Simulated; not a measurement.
The system is SnAs.

```
Sn As
1.0
     0.00000    2.84050    2.84050
     2.84050    0.00000    2.84050
     2.84050    2.84050    0.00000
Sn As
1 1
Direct
  0.00000 0.00000 0.00000
  0.50000 0.50000 0.50000
```

Base run:

```yaml
Program: an electronic-structure code
Functional: r2SCAN
Potentials_or_basis: built-in PAW
Cutoff: 500 eV
Density_cutoff: 2000 eV
k_mesh: 8 × 8 × 8
Occupations: fermi-dirac, width 0.05 eV
Spin: no spin polarisation
```

Its results: band gap on the k mesh none (metal or under the smearing width); pressure 2.9 GPa.

Question: After a change of settings the same cell gave: band gap on the k mesh none (metal or under the smearing width); pressure 1.4 GPa. Which change was it?
A. functional from r2SCAN to BLYP; cutoff from 500 eV to 420 eV; density cutoff from 2000 eV to 1680 eV
B. k mesh from 8 × 8 × 8 to 6 × 6 × 6; spin from no spin polarisation to spin-orbit coupling, no magnetisation; potential files from those of the base run to others of the same set
C. functional from r2SCAN to LDA; cutoff from 500 eV to 420 eV; density cutoff from 2000 eV to 1680 eV
D. functional from r2SCAN to PBEsol; cutoff from 500 eV to 420 eV; density cutoff from 2000 eV to 1680 eV

Answer: D.

Caveats: the PAW data sets come from PBE, with cores solved anew for the run's functional, which leaves a small shift of forces and pressure; the density of states is complete only up to the lowest level of the last band computed (some runs).

Not every run made on this cell is shown here.

Timing: 10 timed runs behind this (inputs of 2 atoms) took 0.66 s to 2.1 min of wall time each (median 18 s), on 2 threads of various AMD EPYC, Arm Neoverse and Intel Xeon processors. Of these: LDA single point, 0.66 s; BLYP band structure, 2 s; LDA band structure, 2.8 s; r2SCAN band structure, 3.8 s; r2SCAN band structure with spin-orbit coupling, 33 s. Each time covers all that its run computed. The hosts were shared with other jobs. The program was a development build.
